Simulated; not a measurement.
# SrBi3

```
Sr Bi
1.0
     5.05222    0.00000    0.00000
     0.00000    5.05222    0.00000
     0.00000    0.00000    5.05222
Sr Bi
1 3
Direct
  0.00000 0.00000 0.00000
  0.50000 0.50000 0.00000
  0.50000 0.00000 0.50000
  0.00000 0.50000 0.50000
```

Atom numbers follow the list: Sr1, Bi2, Bi3, Bi4.

Structure from Materials Project entry mp-23159 (possibly hypothetical), not relaxed further.

No spin–orbit coupling, which matters for the heavy atoms here.

Methods: DFT, r2SCAN, all-electron LAPW, scalar-relativistic; DFT, r2SCAN, PAW with the program's default frozen-core files, scalar-relativistic.

For LAPW: a Γ-centred 8×8×8 k mesh, Fermi–Dirac smearing of 0.05 eV, basis error target 1 meV/atom, no spin polarisation. PAW takes a cutoff of 500 eV at this cell (files made with PBE, cores remade for this functional). The runs share mesh, smearing and spin set-up. Values come from LAPW unless marked.

```yaml
Pressure_at_this_cell: 0.07 GPa
Volume_per_atom: 32.24 Å³
```

Task: Predict this quantity. Density of states at the Fermi level (0.2 eV bin).

Result: 1.99 states/eV per cell.

Task: Give the computed value. Löwdin charges (with 0.36 e of the cell spilling out of the atomic basis, so their sizes and signs hang on that basis).

Result: Sr1 1.64, Bi2 -0.43 e.

Task: Bader charges (from the PAW run): what does the calculation give?

Result: Sr1 +1.36, Bi2 -0.45 e.

Task: Band gap: what does the calculation give?

Result: none: with an odd electron count and no spin polarisation the bands can't all be full, a metal in this set-up (spin order or a larger cell could open a gap).

Timing: of two timed runs behind this (inputs of 4 atoms), the shorter needed 51 s of wall time and the longer 2.1 min, on one thread (processor not recorded). The program was a development build.
